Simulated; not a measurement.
**NiS: no result**

System: NiS, an experimental structure (space group P6_3/mmc); the cell holds 4 atoms. Source: COD entry 9009240; it may be a high-temperature, high-pressure or metastable form.

All numbers below come from DFT, r2SCAN, PAW, plane waves, scalar-relativistic.

```yaml
crystal:
  lattice:
    - [3.4394981, 0.0, 0.0]
    - [-1.71974905, 2.97869274, 0.0]
    - [0.0, 0.0, 5.3514]
  atoms:
    - { symbol: Ni, position: [0.0, 0.0, 0.0] }
    - { symbol: Ni, position: [0.0, 0.0, 0.5] }
    - { symbol: S, position: [0.33333333, 0.66666667, 0.25] }
    - { symbol: S, position: [0.66666667, 0.33333333, 0.75] }
hamiltonian:
  xc: r2scan
  pseudopotentials: { kind: paw }
basis:
  ecutwfc: 500
kpoints:
  mp_grid: { grid: [6, 6, 4] }
scf:
  occupations: { method: fermi_dirac, width: 0.02 }
  lower_state_search: "off"
  algorithm: density_mixing
  max_iter: 50
  mixing: { algorithm: anderson, ndim: 1, beta: 0.05, preconditioner: none }
output:
  forces: true
  stress: true
```

The starting density is a sum of atomic densities corrected by a trained network, so it is already close to self-consistency.

Spin is off, though the compound may be magnetic.

Launched as:
```sh
dft run input.yaml --threads 2 --pin off --max-ram 5120MiB --backend cpu --events-out ev --progress --plain --runs-dir out
```

It took 3.1 s on 2 threads of AMD EPYC 9R45 96-Core Processor (Zen 5) (shared host), peak memory 0.46 GiB.

```
SCF iter   1: F=-13503.376810 eV  HF=-13503.420865 eV  |F-HF|=4.41e-2  |Δ(HF+E_count)|=         —  Δρ=2.64e-2  dr2=2.73e-1  dr2_τ=8.07e-2  ethr=1.77e-3  ⟨swp⟩=5.8  Hψ=2530  notcnv=0
SCF iter   2: F=-13503.494708 eV  HF=-13503.577382 eV  |F-HF|=8.27e-2  |Δ(HF+E_count)|=   1.57e-1  Δρ=2.03e-2  dr2=1.37e-1  dr2_τ=2.36e-3  ethr=5.68e-4  ⟨swp⟩=2.0  Hψ=919  notcnv=0  defer=2
SCF iter   3: F=-13503.541247 eV  HF=-13503.571518 eV  |F-HF|=3.03e-2  |Δ(HF+E_count)|=   5.86e-3  Δρ=1.52e-2  dr2=6.98e-2  dr2_τ=1.85e-3  ethr=2.85e-4  ⟨swp⟩=1.9  Hψ=720  notcnv=0  defer=2
SCF iter   4: F=-13503.559358 eV  HF=-13503.569677 eV  |F-HF|=1.03e-2  |Δ(HF+E_count)|=   1.84e-3  Δρ=1.21e-2  dr2=4.07e-2  dr2_τ=1.35e-3  ethr=1.45e-4  ⟨swp⟩=1.9  Hψ=714  notcnv=0  defer=2
SCF iter   5: F=-13503.566935 eV  HF=-13503.569224 eV  |F-HF|=2.29e-3  |Δ(HF+E_count)|=   4.53e-4  Δρ=1.02e-2  dr2=2.66e-2  dr2_τ=1.06e-3  ethr=8.49e-5  ⟨swp⟩=1.9  Hψ=735  notcnv=0  defer=2
SCF iter   6: F=-13503.569974 eV  HF=-13503.569258 eV  |F-HF|=7.15e-4  |Δ(HF+E_count)|=   3.46e-5  Δρ=8.96e-3  dr2=1.93e-2  dr2_τ=8.69e-4  ethr=5.53e-5  ⟨swp⟩=1.9  Hψ=709  notcnv=0  defer=2
SCF iter   7: F=-13503.571270 eV  HF=-13503.569442 eV  |F-HF|=1.83e-3  |Δ(HF+E_count)|=   1.84e-4  Δρ=8.08e-3  dr2=1.52e-2  dr2_τ=7.35e-4  ethr=4.03e-5  ⟨swp⟩=1.0  Hψ=670  notcnv=0  defer=2
SCF iter   8: F=-13503.571836 eV  HF=-13503.569667 eV  |F-HF|=2.17e-3  |Δ(HF+E_count)|=   2.25e-4  Δρ=7.43e-3  dr2=1.25e-2  dr2_τ=6.38e-4  ethr=3.16e-5  ⟨swp⟩=1.0  Hψ=670  notcnv=0  defer=2
SCF iter   9: F=-13503.572125 eV  HF=-13503.569906 eV  |F-HF|=2.22e-3  |Δ(HF+E_count)|=   2.39e-4  Δρ=6.91e-3  dr2=1.07e-2  dr2_τ=5.60e-4  ethr=2.61e-5  ⟨swp⟩=1.0  Hψ=670  notcnv=0  defer=2
SCF iter  10: F=-13503.572283 eV  HF=-13503.570134 eV  |F-HF|=2.15e-3  |Δ(HF+E_count)|=   2.28e-4  Δρ=6.47e-3  dr2=9.25e-3  dr2_τ=4.97e-4  ethr=2.22e-5  ⟨swp⟩=1.0  Hψ=670  notcnv=0  defer=2
[... 30 iterations left out ...]
SCF iter  41: F=-13503.572924 eV  HF=-13503.572764 eV  |F-HF|=1.60e-4  |Δ(HF+E_count)|=   1.84e-5  Δρ=1.28e-3  dr2=3.29e-4  dr2_τ=2.16e-5  ethr=7.59e-7  ⟨swp⟩=1.0  Hψ=670  notcnv=0  defer=2
SCF iter  42: F=-13503.572927 eV  HF=-13503.572781 eV  |F-HF|=1.46e-4  |Δ(HF+E_count)|=   1.73e-5  Δρ=1.22e-3  dr2=2.98e-4  dr2_τ=1.96e-5  ethr=6.86e-7  ⟨swp⟩=1.0  Hψ=670  notcnv=0  defer=2
SCF iter  43: F=-13503.572926 eV  HF=-13503.572793 eV  |F-HF|=1.33e-4  |Δ(HF+E_count)|=   1.18e-5  Δρ=1.16e-3  dr2=2.69e-4  dr2_τ=1.77e-5  ethr=6.20e-7  ⟨swp⟩=1.0  Hψ=670  notcnv=0  defer=2
SCF iter  44: F=-13503.572925 eV  HF=-13503.572804 eV  |F-HF|=1.22e-4  |Δ(HF+E_count)|=   1.05e-5  Δρ=1.10e-3  dr2=2.43e-4  dr2_τ=1.61e-5  ethr=5.60e-7  ⟨swp⟩=1.0  Hψ=670  notcnv=0  defer=2
SCF iter  45: F=-13503.572928 eV  HF=-13503.572817 eV  |F-HF|=1.11e-4  |Δ(HF+E_count)|=   1.37e-5  Δρ=1.05e-3  dr2=2.20e-4  dr2_τ=1.46e-5  ethr=5.07e-7  ⟨swp⟩=1.0  Hψ=670  notcnv=0  defer=2
SCF iter  46: F=-13503.572928 eV  HF=-13503.572827 eV  |F-HF|=1.01e-4  |Δ(HF+E_count)|=   9.47e-6  Δρ=1.00e-3  dr2=1.99e-4  dr2_τ=1.32e-5  ethr=4.58e-7  ⟨swp⟩=1.0  Hψ=670  notcnv=0  defer=2
SCF iter  47: F=-13503.572927 eV  HF=-13503.572835 eV  |F-HF|=9.22e-5  |Δ(HF+E_count)|=   8.26e-6  Δρ=9.52e-4  dr2=1.80e-4  dr2_τ=1.20e-5  ethr=4.14e-7  ⟨swp⟩=1.0  Hψ=670  notcnv=0  defer=2
SCF iter  48: F=-13503.572934 eV  HF=-13503.572850 eV  |F-HF|=8.41e-5  |Δ(HF+E_count)|=   1.52e-5  Δρ=9.06e-4  dr2=1.63e-4  dr2_τ=1.09e-5  ethr=3.75e-7  ⟨swp⟩=1.0  Hψ=1258  notcnv=0
SCF iter  49: F=-13503.572935 eV  HF=-13503.572859 eV  |F-HF|=7.67e-5  |Δ(HF+E_count)|=   8.29e-6  Δρ=8.63e-4  dr2=1.47e-4  dr2_τ=9.87e-6  ethr=3.39e-7  ⟨swp⟩=1.0  Hψ=1258  notcnv=0
SCF iter  50: F=-13503.572936 eV  HF=-13503.572866 eV  |F-HF|=6.99e-5  |Δ(HF+E_count)|=   7.56e-6  Δρ=8.21e-4  dr2=1.33e-4  dr2_τ=8.95e-6  ethr=3.07e-7  ⟨swp⟩=1.0  Hψ=1258  notcnv=0
did not converge after 50 iterations: dr2 = 1.33e-4 (threshold 1.00e-7), under the density mixer `anderson` [...]
```

Task: What is going wrong, and which changes make it converge?

Result: The residual is still falling at the end, but too slowly: by 3.3 decades in 50 iterations (from 2.7e-01 to 1.3e-04 eV); the run has run out of iterations. The setting at fault is “linear mixing, β 0.05, no preconditioner”: with the default settings (MSR1 mixing, preconditioner Resta) the same cell converges in 8 iterations, with no gap on the k-mesh. With simple mixing and a small β each step removes only a small part of the error. Changes that cure it: a switch to direct minimisation allowed after 20 iterations, with a limit of 50 (25 iterations); mixing history raised to 8 (14 iterations); iteration limit raised to 200 (124 iterations). No help: Kerker preconditioner added (still too slow, last residual 7e-04 eV).
